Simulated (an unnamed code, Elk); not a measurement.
**Do Elk and the unnamed code agree on MgSc (Pm-3m)?**

```yaml
crystal:
  lattice:
    - [3.59645, 0.00000, 0.00000]
    - [0.00000, 3.59645, 0.00000]
    - [0.00000, 0.00000, 3.59645]
  atoms:
    - { symbol: Mg, position: [0.00000, 0.00000, 0.00000] }
    - { symbol: Sc, position: [0.50000, 0.50000, 0.50000] }
```

Cell and positions are as listed in the database, not relaxed. Both programs use PBEsol, scalar-relativistic bands, a 8×8×8 mesh for the density and a 12×12×12 mesh for the levels. Elk 11.2.3 with local patches: APW+lo, RKmax 7.5, extra and conduction local orbitals on the fine mesh. The unnamed code: LAPW with a basis error target of 1 meV/atom.

How do the interband spectra along x compare, as means of ε₂ over windows of 3 eV (independent particles; Gaussian lines of σ = 0.15 eV in the unnamed code, Lorentzian lines of half width 0.11 eV in Elk)?

```tsv
window (eV)	Elk	unnamed code	unnamed code/Elk
3 to 6	6.89	7.03	1.02
6 to 9	1.00	0.85	0.85
9 to 12	0.20	0.17	0.83
12 to 15	0.12	0.11	0.89
15 to 18	0.09	0.08	–
18 to 21	0.06	0.05	–
21 to 24	0.06	0.06	–
```

Lorentzian tails move some weight between windows, most of all next to a gap or a strong peak.

Caveats: these sums move with the mesh, by several per cent and more for small sheets; Fermi surface not resolved by the mesh.

Wall-clock times with 2 atoms in the input: PBEsol band structure in the unnamed code, 68 s on one thread of Arm Neoverse N1. Time covers all that its run computed. The hosts were shared, and the unnamed code was a development build.
